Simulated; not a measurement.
# MoP2: tests of the settings, part 2 of 4

Aim, for MoP2: relax the cell with several choices of dispersion correction.

DFT PBE, scalar-relativistic, plane waves, PAW for the base; runs at other levels say so in their headings and inputs. The steps go on from the part before. Steps at another level of theory say so in their titles or inputs.

**4. Relaxing with dispersion correction D3(BJ)+ATM**

input.yaml

```yaml
crystal:
  lattice:
    - [1.5816962839, -5.5984783355, 0.0]
    - [1.5816962839, 5.5984783355, 0.0]
    - [0.0, 0.0, 4.99442287]
  atoms:
    - { symbol: Mo, position: [0.90647496, 0.09352504, 0.49906604] }
    - { symbol: Mo, position: [0.09352504, 0.90647496, 0.99906604] }
    - { symbol: P, position: [0.5691203, 0.4308797, 0.38022744] }
    - { symbol: P, position: [0.4308797, 0.5691203, 0.88022744] }
    - { symbol: P, position: [0.29964667, 0.70035333, 0.19570753] }
    - { symbol: P, position: [0.70035333, 0.29964667, 0.69570753] }
basis:
  ecutwfc: 420
kpoints:
  mp_grid: { grid: [12, 12, 8] }
hamiltonian:
  xc: pbe
  dispersion: d3bjatm
scf:
  occupations: { method: gaussian, width: 0.1 }
output:
  forces: true
  stress: true
  eigenvalues: true
relax:
  adjacent_minimum: "off"
  f_tol: 0.01
  max_steps: 60
  cell: { stress_tol: 0.05 }
```

Command:

```console
> dft run input.yaml --threads 1 --pin off --max-ram 2560MiB --backend cpu --events-out ev --progress --plain --runs-dir out
```

What it wrote:

```text
Warning: RAYON_NUM_THREADS=1 ignored (pool sized by the plan → 1); use --threads N
Engine: dft, x86_64-unknown-linux-gnu
Pseudopotentials: kind: paw
Pseudopotential: Mo, paw, valence charge 14, recommended cutoff 420 eV (normal), Mo.paw
Pseudopotential: P, paw, valence charge 5, recommended cutoff 420 eV (normal), P.paw
Functional definition: PBE
  parameter kappa = 0.804
  parameter beta = 0.06672455060314922
  exchange = pbe_x(kappa = kappa, mu = beta*pi^2/3)
  correlation = pbe_c(beta = beta)
Crystal: 6 atoms, lattice volume = 88.452 Å³
Basis set: ecut = 420 eV, 1743 PW (Γ), exchange–correlation on 80×80×72 points (8 copies of the dense FFT grid, shifted against one another)
Bands: 30, of which v1, the nominal top of the filled ones, is band 24 counted from 1 (23 counted from 0)
Symmetry: 4 space group operations
Space group: Cmc21 (ITA 36), of the structure as read, at distance tolerance 4.5e-5 Å
k-points: 215 of 1152 (time reversal used)
Non-local potential: Mo, projectors of the file, l = 0: 3, l = 1: 2, l = 2: 2, l = 3: 1
Non-local potential: P, projectors of the file, l = 0: 2, l = 1: 2, l = 2: 2
PAW form: soft (Blöchl's): semilocal exchange-correlation on the pseudo side does not see the compensation charge
PAW one-centre angular grid: Mo, 590 points (default); XC on 64 Gauss nodes
PAW one-centre angular grid: P, 110 points (default); XC on 64 Gauss nodes
Initial density: superposition of atomic densities (neutral atoms: chi_scale 0, normalization atom), corrected by the library's trained network
Initial wavefunctions: pseudopotential atomic-orbital guess
Functional: x = pbe(κ = 0.804, μ = 0.2195149727645171), c = pbe(β = 0.06672455060314922)
SCF iter   1: F=—  HF=-12941.174951 eV  |F-HF|=—  |Δ(HF+E_count)|=         —  Δρ=6.49e-3  dr2=2.41e-2  ethr=1.77e-3  ⟨swp⟩=6.2  Hψ=30361  notcnv=0
preconditioner: auto → Kerker (q_TF=auto, 2.464 Å⁻¹)  [metal: Δε(μ)=0.012 eV  Ē_g=7.479 eV  σ=0.100 eV  W_gap=0.07  n_scr=22 (ndim 8)  ℏωp=22.3 eV  f_vac=0.000  D(μ)=1.14/eV (n_scr^D=4)]
SCF iter   2: F=—  HF=-12941.175438 eV  |F-HF|=—  |Δ(HF+E_count)|=   4.86e-4  Δρ=3.50e-3  dr2=6.62e-3  ethr=5.02e-5  ⟨swp⟩=1.5  Hψ=8378  notcnv=0  defer=1
SCF iter   3: F=—  HF=-12941.176002 eV  |F-HF|=—  |Δ(HF+E_count)|=   5.64e-4  Δρ=5.21e-4  dr2=2.58e-4  ethr=1.38e-5  ⟨swp⟩=2.5  Hψ=9766  notcnv=0  defer=1
SCF iter   4: F=—  HF=-12941.175978 eV  |F-HF|=—  |Δ(HF+E_count)|=   2.37e-5  Δρ=1.22e-4  dr2=1.36e-5  ethr=5.37e-7  ⟨swp⟩=2.2  Hψ=9376  notcnv=0  defer=1
SCF iter   5: F=—  HF=-12941.175976 eV  |F-HF|=—  |Δ(HF+E_count)|=   2.98e-6  Δρ=2.46e-5  dr2=6.74e-7  ethr=2.83e-8  ⟨swp⟩=2.6  Hψ=9926  notcnv=0  defer=1
SCF iter   6: F=-12941.175976 eV  HF=-12941.175976 eV  |F-HF|=6.95e-10  |Δ(HF+E_count)|=   8.46e-8  Δρ=5.62e-6  dr2=3.15e-8  ethr=2.08e-10  ⟨swp⟩=8.4  Hψ=29687  notcnv=0
SCF 1 converged in 6 iterations: F = -12941.175976 eV  dr2 = 3.15e-8
relax step   1: F+E_penalty+E_count = -12941.17597559 eV  Δ(F+E_penalty+E_count) = +0.000e0 eV  max|allowed force component| = 2.986e-1 eV/Å  Δτ_max = 0.0000 Å  P = -3.959 GPa  Ω = 88.452 Å³  (6 SCF iters, dr2 threshold 1.00e-7 eV, accepted)
Crystal: 6 atoms, lattice volume = 84.947 Å³
Basis set: ecut = 420 eV, 1651 PW (Γ), exchange–correlation on 80×80×72 points (8 copies of the dense FFT grid, shifted against one another)
Initial density: handed on by an earlier stage of this run
Initial wavefunctions: those handed on with the density
iter 1 solved again at ethr=7.13e-5 eV; its pass at ethr=3.10e-3 eV (dr2=3.42e-2 eV) is discarded
SCF iter   1: F=—  HF=-12941.192027 eV  |F-HF|=—  |Δ(HF+E_count)|=         —  Δρ=6.61e-3  dr2=3.42e-2  ethr=7.13e-5  ⟨swp⟩=1.0  Hψ=34387  notcnv=0
preconditioner: auto → Kerker (q_TF=auto, 2.481 Å⁻¹)  [metal: Δε(μ)=0.017 eV  Ē_g=7.711 eV  σ=0.100 eV  W_gap=0.09  n_scr=22 (ndim 8)  ℏωp=22.8 eV  f_vac=0.000  D(μ)=1.21/eV (n_scr^D=4)]
SCF iter   2: F=—  HF=-12941.186825 eV  |F-HF|=—  |Δ(HF+E_count)|=   5.20e-3  Δρ=3.88e-3  dr2=1.25e-2  ethr=7.12e-5  ⟨swp⟩=1.0  Hψ=6450  notcnv=0
SCF iter   3: F=—  HF=-12941.183993 eV  |F-HF|=—  |Δ(HF+E_count)|=   2.83e-3  Δρ=4.14e-4  dr2=1.81e-4  ethr=2.60e-5  ⟨swp⟩=2.7  Hψ=10581  notcnv=0
SCF iter   4: F=—  HF=-12941.183986 eV  |F-HF|=—  |Δ(HF+E_count)|=   6.67e-6  Δρ=1.06e-4  dr2=1.49e-5  ethr=3.76e-7  ⟨swp⟩=2.4  Hψ=10429  notcnv=0
SCF iter   5: F=—  HF=-12941.183986 eV  |F-HF|=—  |Δ(HF+E_count)|=   1.70e-7  Δρ=2.15e-5  dr2=6.16e-7  ethr=3.10e-8  ⟨swp⟩=2.6  Hψ=9940  notcnv=0
SCF iter   6: F=-12941.183986 eV  HF=-12941.183986 eV  |F-HF|=8.33e-10  |Δ(HF+E_count)|=   9.33e-9  Δρ=5.08e-6  dr2=2.07e-8  ethr=1.25e-9  ⟨swp⟩=5.3  Hψ=26025  notcnv=0
SCF 2 converged in 6 iterations: F = -12941.183986 eV  dr2 = 2.07e-8
relax step   2: F+E_penalty+E_count = -12941.18398580 eV  Δ(F+E_penalty+E_count) = -8.010e-3 eV  max|allowed force component| = 2.601e-1 eV/Å  Δτ_max = 0.0609 Å  P = +1.916 GPa  Ω = 84.947 Å³  energy of the carried Pulay correction = +7.952e-4 eV  (6 SCF iters, dr2 threshold 6.00e-7 eV, accepted)
Crystal: 6 atoms, lattice volume = 86.267 Å³
Basis set: ecut = 420 eV, 1695 PW (Γ), exchange–correlation on 80×80×72 points (8 copies of the dense FFT grid, shifted against one another)
iter 1 solved again at ethr=2.47e-5 eV; its pass at ethr=3.10e-3 eV (dr2=1.19e-2 eV) is discarded
SCF iter   1: F=—  HF=-12941.218160 eV  |F-HF|=—  |Δ(HF+E_count)|=         —  Δρ=3.70e-3  dr2=1.16e-2  ethr=2.47e-5  ⟨swp⟩=1.1  Hψ=33525  notcnv=0
preconditioner: auto → Kerker (q_TF=auto, 2.474 Å⁻¹)  [metal: Δε(μ)=0.006 eV  Ē_g=7.640 eV  σ=0.100 eV  W_gap=0.03  n_scr=22 (ndim 8)  ℏωp=22.6 eV  f_vac=0.000  D(μ)=1.19/eV (n_scr^D=4)]
SCF iter   2: F=—  HF=-12941.216376 eV  |F-HF|=—  |Δ(HF+E_count)|=   1.78e-3  Δρ=2.15e-3  dr2=4.11e-3  ethr=2.41e-5  ⟨swp⟩=1.0  Hψ=6450  notcnv=0
SCF iter   3: F=—  HF=-12941.215433 eV  |F-HF|=—  |Δ(HF+E_count)|=   9.43e-4  Δρ=2.26e-4  dr2=7.13e-5  ethr=8.55e-6  ⟨swp⟩=2.5  Hψ=9969  notcnv=0
SCF iter   4: F=—  HF=-12941.215424 eV  |F-HF|=—  |Δ(HF+E_count)|=   9.48e-6  Δρ=6.72e-5  dr2=5.26e-6  ethr=1.49e-7  ⟨swp⟩=2.4  Hψ=9653  notcnv=0
iter 5 did not close the SCF: its close was put off for the readings that it lacked (scf_convergence_deferred on its scf_iter line)
SCF iter   5: F=-12941.215423 eV  HF=-12941.215423 eV  |F-HF|=1.01e-7  |Δ(HF+E_count)|=   1.45e-7  Δρ=1.24e-5  dr2=2.41e-7  ethr=1.10e-8  ⟨swp⟩=2.5  Hψ=9776  notcnv=0
SCF iter   6: F=-12941.215423 eV  HF=-12941.215423 eV  |F-HF|=2.06e-10  |Δ(HF+E_count)|=   4.82e-9  Δρ=3.30e-6  dr2=8.58e-9  ethr=5.03e-10  ⟨swp⟩=2.6  Hψ=22807  notcnv=0
SCF 3 converged in 6 iterations: F = -12941.215423 eV  dr2 = 8.58e-9
relax step   3: F+E_penalty+E_count = -12941.21542347 eV  Δ(F+E_penalty+E_count) = -3.144e-2 eV  max|allowed force component| = 4.233e-2 eV/Å  Δτ_max = 0.0289 Å  P = -0.116 GPa  Ω = 86.267 Å³  energy of the carried Pulay correction = +4.921e-4 eV  (6 SCF iters, dr2 threshold 6.00e-7 eV, accepted)
Crystal: 6 atoms, lattice volume = 86.224 Å³
Basis set: ecut = 420 eV, 1687 PW (Γ), exchange–correlation on 80×80×72 points (8 copies of the dense FFT grid, shifted against one another)
iter 1 solved again at ethr=9.75e-8 eV; its pass at ethr=3.10e-3 eV (dr2=4.68e-5 eV) is discarded
SCF iter   1: F=—  HF=-12941.215697 eV  |F-HF|=—  |Δ(HF+E_count)|=         —  Δρ=2.58e-4  dr2=4.77e-5  ethr=9.75e-8  ⟨swp⟩=2.7  Hψ=32018  notcnv=0
preconditioner: auto → Kerker (q_TF=auto, 2.475 Å⁻¹)  [metal: Δε(μ)=0.007 eV  Ē_g=7.638 eV  σ=0.100 eV  W_gap=0.04  n_scr=22 (ndim 8)  ℏωp=22.6 eV  f_vac=0.000  D(μ)=1.18/eV (n_scr^D=4)]
SCF iter   2: F=—  HF=-12941.215687 eV  |F-HF|=—  |Δ(HF+E_count)|=   1.08e-5  Δρ=1.46e-4  dr2=1.55e-5  ethr=9.75e-8  ⟨swp⟩=1.0  Hψ=6450  notcnv=0
SCF iter   3: F=—  HF=-12941.215683 eV  |F-HF|=—  |Δ(HF+E_count)|=   3.70e-6  Δρ=1.95e-5  dr2=6.18e-7  ethr=3.23e-8  ⟨swp⟩=2.7  Hψ=9972  notcnv=0
iter 4 did not close the SCF: its close was put off for the readings that it lacked (scf_convergence_deferred on its scf_iter line)
SCF iter   4: F=-12941.215683 eV  HF=-12941.215683 eV  |F-HF|=1.96e-8  |Δ(HF+E_count)|=   1.21e-7  Δρ=6.72e-6  dr2=4.80e-8  ethr=1.29e-9  ⟨swp⟩=2.0  Hψ=8893  notcnv=0
iter 5 did not close the SCF: its close was put off for the readings that it lacked (scf_convergence_deferred on its scf_iter line)
SCF iter   5: F=-12941.215683 eV  HF=-12941.215683 eV  |F-HF|=2.84e-10  |Δ(HF+E_count)|=   3.74e-9  Δρ=1.12e-6  dr2=1.17e-9  ethr=9.99e-11  ⟨swp⟩=2.5  Hψ=9293  notcnv=0
SCF iter   6: F=-12941.215683 eV  HF=-12941.215683 eV  |F-HF|=5.46e-12  |Δ(HF+E_count)|=  6.37e-11  Δρ=2.78e-7  dr2=6.61e-11  ethr=2.43e-12  ⟨swp⟩=1.0  Hψ=17961  notcnv=0
SCF 4 converged in 6 iterations: F = -12941.215683 eV  dr2 = 6.61e-11
relax step   4: F+E_penalty+E_count = -12941.21568271 eV  Δ(F+E_penalty+E_count) = -2.592e-4 eV  max|allowed force component| = 2.105e-2 eV/Å  Δτ_max = 0.0019 Å  P = -0.016 GPa  Ω = 86.224 Å³  energy of the carried Pulay correction = +5.019e-4 eV  (6 SCF iters, dr2 threshold 1.67e-7 eV, accepted)
Crystal: 6 atoms, lattice volume = 86.279 Å³
iter 1 solved again at ethr=1.21e-7 eV; its pass at ethr=3.10e-3 eV (dr2=5.83e-5 eV) is discarded
SCF iter   1: F=—  HF=-12941.215563 eV  |F-HF|=—  |Δ(HF+E_count)|=         —  Δρ=2.40e-4  dr2=6.37e-5  ethr=1.21e-7  ⟨swp⟩=2.4  Hψ=31069  notcnv=0
preconditioner: auto → Kerker (q_TF=auto, 2.474 Å⁻¹)  [metal: Δε(μ)=0.007 eV  Ē_g=7.633 eV  σ=0.100 eV  W_gap=0.04  n_scr=22 (ndim 8)  ℏωp=22.6 eV  f_vac=0.000  D(μ)=1.19/eV (n_scr^D=4)]
SCF iter   2: F=—  HF=-12941.215553 eV  |F-HF|=—  |Δ(HF+E_count)|=   1.04e-5  Δρ=1.31e-4  dr2=1.73e-5  ethr=1.21e-7  ⟨swp⟩=1.0  Hψ=6450  notcnv=0
SCF iter   3: F=—  HF=-12941.215549 eV  |F-HF|=—  |Δ(HF+E_count)|=   3.57e-6  Δρ=2.01e-5  dr2=5.48e-7  ethr=3.61e-8  ⟨swp⟩=2.4  Hψ=9379  notcnv=0
iter 4 did not close the SCF: its close was put off for the readings that it lacked (scf_convergence_deferred on its scf_iter line)
SCF iter   4: F=-12941.215549 eV  HF=-12941.215549 eV  |F-HF|=5.29e-10  |Δ(HF+E_count)|=   1.19e-7  Δρ=4.64e-6  dr2=1.65e-8  ethr=1.14e-9  ⟨swp⟩=2.0  Hψ=9055  notcnv=0
iter 5 did not close the SCF: its close was put off for the readings that it lacked (scf_convergence_deferred on its scf_iter line)
SCF iter   5: F=-12941.215549 eV  HF=-12941.215549 eV  |F-HF|=4.27e-10  |Δ(HF+E_count)|=   2.26e-9  Δρ=9.93e-7  dr2=1.27e-9  ethr=3.43e-11  ⟨swp⟩=2.0  Hψ=9651  notcnv=0
SCF iter   6: F=-12941.215549 eV  HF=-12941.215549 eV  |F-HF|=3.82e-11  |Δ(HF+E_count)|=  8.37e-11  Δρ=2.56e-7  dr2=1.01e-10  ethr=2.64e-12  ⟨swp⟩=1.5  Hψ=18219  notcnv=0
SCF 5 converged in 6 iterations: F = -12941.215549 eV  dr2 = 1.01e-10
relax step   5: F+E_penalty+E_count = -12941.21554923 eV  Δ(F+E_penalty+E_count) = +1.335e-4 eV  max|allowed force component| = 3.793e-2 eV/Å  Δτ_max = 0.0021 Å  P = -0.181 GPa  Ω = 86.279 Å³  energy of the carried Pulay correction = +4.892e-4 eV  (6 SCF iters, dr2 threshold 2.77e-8 eV, rejected (line search))
Crystal: 6 atoms, lattice volume = 86.211 Å³
iter 1 solved again at ethr=7.70e-8 eV; its pass at ethr=3.10e-3 eV (dr2=3.69e-5 eV) is discarded
SCF iter   1: F=—  HF=-12941.215752 eV  |F-HF|=—  |Δ(HF+E_count)|=         —  Δρ=2.13e-4  dr2=3.96e-5  ethr=7.70e-8  ⟨swp⟩=2.0  Hψ=31693  notcnv=0
preconditioner: auto → Kerker (q_TF=auto, 2.475 Å⁻¹)  [metal: Δε(μ)=0.007 eV  Ē_g=7.640 eV  σ=0.100 eV  W_gap=0.04  n_scr=22 (ndim 8)  ℏωp=22.6 eV  f_vac=0.000  D(μ)=1.18/eV (n_scr^D=4)]
SCF iter   2: F=—  HF=-12941.215746 eV  |F-HF|=—  |Δ(HF+E_count)|=   6.21e-6  Δρ=1.21e-4  dr2=1.20e-5  ethr=7.70e-8  ⟨swp⟩=1.0  Hψ=6450  notcnv=0
SCF iter   3: F=—  HF=-12941.215741 eV  |F-HF|=—  |Δ(HF+E_count)|=   5.41e-6  Δρ=1.55e-5  dr2=3.06e-7  ethr=2.50e-8  ⟨swp⟩=2.7  Hψ=9975  notcnv=0
SCF iter   4: F=—  HF=-12941.215740 eV  |F-HF|=—  |Δ(HF+E_count)|=   1.13e-6  Δρ=4.22e-6  dr2=1.35e-8  ethr=6.37e-10  ⟨swp⟩=2.2  Hψ=9306  notcnv=0
SCF iter   5: F=—  HF=-12941.215740 eV  |F-HF|=—  |Δ(HF+E_count)|=   1.86e-9  Δρ=8.99e-7  dr2=8.39e-10  ethr=2.81e-11  ⟨swp⟩=2.2  Hψ=9858  notcnv=0
SCF iter   6: F=-12941.215740 eV  HF=-12941.215740 eV  |F-HF|=7.28e-12  |Δ(HF+E_count)|=  1.04e-10  Δρ=2.16e-7  dr2=5.53e-11  ethr=1.00e-12  ⟨swp⟩=4.7  Hψ=22994  notcnv=0
SCF 6 converged in 6 iterations: F = -12941.215740 eV  dr2 = 5.53e-11
relax step   6: F+E_penalty+E_count = -12941.21573968 eV  Δ(F+E_penalty+E_count) = -5.697e-5 eV  max|allowed force component| = 3.952e-3 eV/Å  Δτ_max = 0.0009 Å  P = +0.012 GPa  Ω = 86.211 Å³  energy of the carried Pulay correction = +5.049e-4 eV  (6 SCF iters, accepted)
Initial wavefunctions: pseudopotential atomic-orbital guess (no wavefunctions were taken with the density)
iter 1 solved again at ethr=1.71e-7 eV; its pass at ethr=3.10e-3 eV (dr2=8.22e-5 eV) is discarded
SCF iter   1: F=—  HF=-12941.215270 eV  |F-HF|=—  |Δ(HF+E_count)|=         —  Δρ=4.16e-5  dr2=2.05e-7  ethr=1.71e-7  ⟨swp⟩=3.1  Hψ=46760  notcnv=0
SCF iter   2: F=—  HF=-12941.215268 eV  |F-HF|=—  |Δ(HF+E_count)|=   2.24e-6  Δρ=2.18e-5  dr2=5.36e-8  ethr=4.28e-10  ⟨swp⟩=2.0  Hψ=11018  notcnv=0
SCF iter   3: F=—  HF=-12941.215268 eV  |F-HF|=—  |Δ(HF+E_count)|=   7.32e-8  Δρ=1.01e-6  dr2=2.95e-10  ethr=1.12e-10  ⟨swp⟩=2.8  Hψ=11612  notcnv=0
iter 4 did not close the SCF: its close was put off for the readings that it lacked (scf_convergence_deferred on its scf_iter line)
SCF iter   4: F=-12941.215268 eV  HF=-12941.215268 eV  |F-HF|=3.64e-12  |Δ(HF+E_count)|=  1.69e-10  Δρ=1.74e-7  dr2=1.88e-11  ethr=1.00e-12  ⟨swp⟩=2.0  Hψ=10579  notcnv=0
iter 5 did not close the SCF: its close was put off for the readings that it lacked (scf_convergence_deferred on its scf_iter line)
SCF iter   5: F=-12941.215268 eV  HF=-12941.215268 eV  |F-HF|=1.82e-12  |Δ(HF+E_count)|=  9.09e-12  Δρ=2.98e-8  dr2=6.77e-13  ethr=1.00e-12  ⟨swp⟩=1.0  Hψ=6450  notcnv=0
iter 6 did not close the SCF: its close was put off for the readings that it lacked (scf_convergence_deferred on its scf_iter line)
SCF iter   6: F=-12941.215268 eV  HF=-12941.215268 eV  |F-HF|=1.82e-12  |Δ(HF+E_count)|=  1.82e-12  Δρ=4.28e-9  dr2=1.66e-14  ethr=1.00e-12  ⟨swp⟩=1.0  Hψ=6450  notcnv=0
iter 7 did not close the SCF: its close was put off for the readings that it lacked (scf_convergence_deferred on its scf_iter line)
SCF iter   7: F=-12941.215268 eV  HF=-12941.215268 eV  |F-HF|=1.82e-12  |Δ(HF+E_count)|=  1.82e-12  Δρ=1.32e-9  dr2=2.47e-15  ethr=1.00e-12  ⟨swp⟩=1.0  Hψ=6450  notcnv=0
SCF iter   8: F=-12941.215268 eV  HF=-12941.215268 eV  |F-HF|=1.82e-12  |Δ(HF+E_count)|=    0.00e0  Δρ=4.29e-10  dr2=2.50e-16  ethr=1.00e-12  ⟨swp⟩=1.0  Hψ=13778  notcnv=0
SCF 7 converged in 8 iterations: F = -12941.215268 eV  dr2 = 2.50e-16
relax step   7: F+E_penalty+E_count = -12941.21526816 eV  Δ(F+E_penalty+E_count) = +4.715e-4 eV  max|allowed force component| = 3.934e-3 eV/Å  Δτ_max = 0.0000 Å  P = +0.007 GPa  Ω = 86.211 Å³  stress off target by 2.66e-2 GPa  SCF on the basis re-selected at this cell (its energy is not comparable with the rows above)  (8 SCF iters)
basis re-selected at this cell: Δ(F+E_penalty+E_count) = +4.715e-4 eV, ΔP = -0.004 GPa vs the last step (what re-selecting the basis moved, of the pressure what is left beyond the Pulay correction that the steps carried, after the strain that the cell walked since its last selection, with what the two solves' SCF thresholds leave and, on support functions, any second-order correction that the steps lacked; it is no measure of the basis error at this ecutwfc). This SCF's stress stands 2.66e-2 GPa from its target on what of the cell is left free (relax.cell.stress_tol is 5.00e-2 GPa) and its largest allowed force component is 3.93e-3 eV/Å (relax.f_tol is 1.00e-2 eV/Å): within both
SCF converged after 8 iterations
Free energy (F): -12941.215268 eV
Harris-Foulkes:  -12941.215268 eV  (|F-HF|=1.82e-12)
Internal energy: -12941.209352 eV  (E = F + TS)
E sigma→0 (E₀):  -12941.212310 eV
Entropy (-TS):   -0.005916 eV (-0.986 meV/atom)
Fermi energy:    15.020912 eV
--- Per-component energies (eV) ---
  E_band       = -118.153338
  E_kinetic    = 1180.081668
  E_local      = -2488.098489  (includes V_loc(G=0)·N_el)
  E_nonlocal   = 419.379914
  E_hartree    = 900.100360
  E_xc         = -620.403063
  E_vxc        = -711.335413  (∫ρ·V_xc dr)
  E_paw        = -8680.228337  (= ΣΔE_a)
  E_vpaw       = -318.381850  (= ΣTr[D̂ρ^β])
  E_aug_tail   = 0.000112  (compensation charges beyond the density's cutoff)
  E_ewald      = -3648.827694
  E_disp       = -3.213823  (pairwise vdW)
  E_smearing   = -0.005916  (= −TS)
  E_closure    = 0.000000  (closes the sum)
  Σ components = -12941.215268   (vs F -12941.215268, Δ=0.00e0)
--- Forces (eV/Å), atoms counted from 1 ---
  atom   1  Mo     0.00000000    -0.00164439     0.00393430
  atom   2  Mo     0.00000000     0.00164439     0.00393430
  atom   3  P      0.00000000    -0.00161083    -0.00197831
  atom   4  P      0.00000000     0.00161083    -0.00197831
  atom   5  P      0.00000000     0.00024500    -0.00195599
  atom   6  P      0.00000000    -0.00024500    -0.00195599
  max |Σ_I F_I| component: 1.65e-9 eV/Å
--- Stress (GPa, compression-positive) ---
        0.006756       0.000000       0.000000
        0.000000       0.026568       0.000000
        0.000000       0.000000      -0.011957
  P = ⅓ Tr σ = 0.0071 GPa (0.071 kbar)
--- Band table (eV; the first three rows and the last of 215) ---
  k-point 0: bands = ["-45.8890", "-45.8732", "-20.0790", "-20.0427", "-20.0304", "-20.0211", "-19.9499", "-19.9411", "0.1249", "2.6414", "4.9110", "5.6372", "8.3600", "8.9013", "10.0185", "10.5146", "11.1578", "12.6406", "12.6732", "12.7532", "13.0521", "13.6179", "13.8407", "14.1926", "15.4254", "16.1150", "16.3978", "16.9128", "17.6459", "19.2614"]
  k-point 1: bands = ["-45.8884", "-45.8738", "-20.0785", "-20.0419", "-20.0338", "-20.0220", "-19.9483", "-19.9404", "0.2142", "2.5846", "4.9377", "5.4233", "8.3946", "9.0582", "9.3662", "11.0439", "11.3709", "12.3838", "12.5964", "12.7180", "13.3983", "13.6574", "13.8145", "14.3619", "15.5056", "16.1539", "16.4997", "17.0843", "17.5955", "19.1527"]
  k-point 2: bands = ["-45.8867", "-45.8755", "-20.0764", "-20.0426", "-20.0395", "-20.0243", "-19.9446", "-19.9389", "0.4754", "2.3642", "5.0024", "5.1091", "8.0813", "8.5698", "9.8306", "11.4857", "11.7813", "12.1047", "12.3048", "12.7856", "13.7697", "13.8064", "13.9266", "14.6585", "15.7071", "16.2030", "16.7777", "17.4702", "17.5315", "19.0054"]
  k-point 214: bands = ["-45.8811", "-45.8811", "-20.0711", "-20.0711", "-20.0319", "-20.0319", "-19.9318", "-19.9318", "1.8578", "1.8578", "3.7444", "3.7444", "9.6130", "9.6130", "10.8203", "10.8203", "12.0817", "12.0817", "12.2502", "12.2502", "13.4347", "13.4347", "13.9668", "13.9668", "16.2458", "16.2458", "17.6527", "17.6527", "17.9404", "17.9404"]
--- Relaxed structure (6 steps of the walk, 5 accepted, 1 SCFs on fresh bases) ---
  F+E_penalty+E_count = -12941.21526816 eV   max|allowed force component| = 3.934e-3 eV/Å   (the final SCF, on the basis selected at the relaxed cell)
  cell:  # Å, volume = 86.2108 Å³
    - [1.5626920049875563, -5.569780153735626, 0.0]
    - [1.5626920049875563, 5.569780153735626, 0.0]
    - [0.0, 0.0, 4.952450425667793]
  atoms:
    - { symbol: Mo, position: [0.9067225334198377, 0.09327746658016256, 0.4975447442316298] }
    - { symbol: Mo, position: [0.09327746658016256, 0.9067225334198377, 0.9975447442316298] }
    - { symbol: P, position: [0.5702340621909523, 0.4297659378090479, 0.38043332934348467] }
    - { symbol: P, position: [0.4297659378090479, 0.5702340621909523, 0.8804333293434847] }
    - { symbol: P, position: [0.2968021122114941, 0.7031978877885061, 0.1970229364248856] }
    - { symbol: P, position: [0.7031978877885061, 0.2968021122114941, 0.6970229364248857] }
```

Run time: 4.4 min. Hardware: 1 thread of AMD EPYC 7R43 (Zen 3), shared host; peak memory 0.75 GiB.

The steps of the relaxation:

```csv
step,E - E(step 1) (eV/cell),largest force component (eV/Å),pressure (GPa),volume (Å³)
1,0.0000,0.2986,-3.96,88.45
2,-0.0080,0.2601,1.92,84.95
3,-0.0394,0.0423,-0.12,86.27
4,-0.0397,0.0210,-0.02,86.22
5,-0.0396,0.0379,-0.18,86.28
6,-0.0398,0.0040,0.01,86.21
7,-0.0393,0.0039,0.01,86.21
```

Step 1 is the start. Step 7 repeats the geometry before it on a plane-wave basis chosen anew for that cell, so its energy need not be comparable with the rows above. Step 5 was tried and not accepted.

Lengths and angles in the start's conventional setting:

|  | before | after | change |
| --- | --- | --- | --- |
| a (Å) | 3.163 | 3.125 | -1.2 % |
| b (Å) | 11.197 | 11.140 | -0.5 % |
| c (Å) | 4.994 | 4.952 | -0.8 % |
| volume (Å³/atom) | 14.74 | 14.37 | -2.5 % |
| shortest distance (Å) | 2.154 | 2.157 | +0.1 % |
| space group (0.01 Å) | Cmc2_1 | Cmc2_1 | same |

Forces and stress were held to the start's 4 operations: a distortion of lower symmetry was not tested.

Result: -2156.8687 eV/atom at zero smearing, volume 14.37 Å³/atom and no gap on the mesh.

(Part 2 of 4 ends here.)
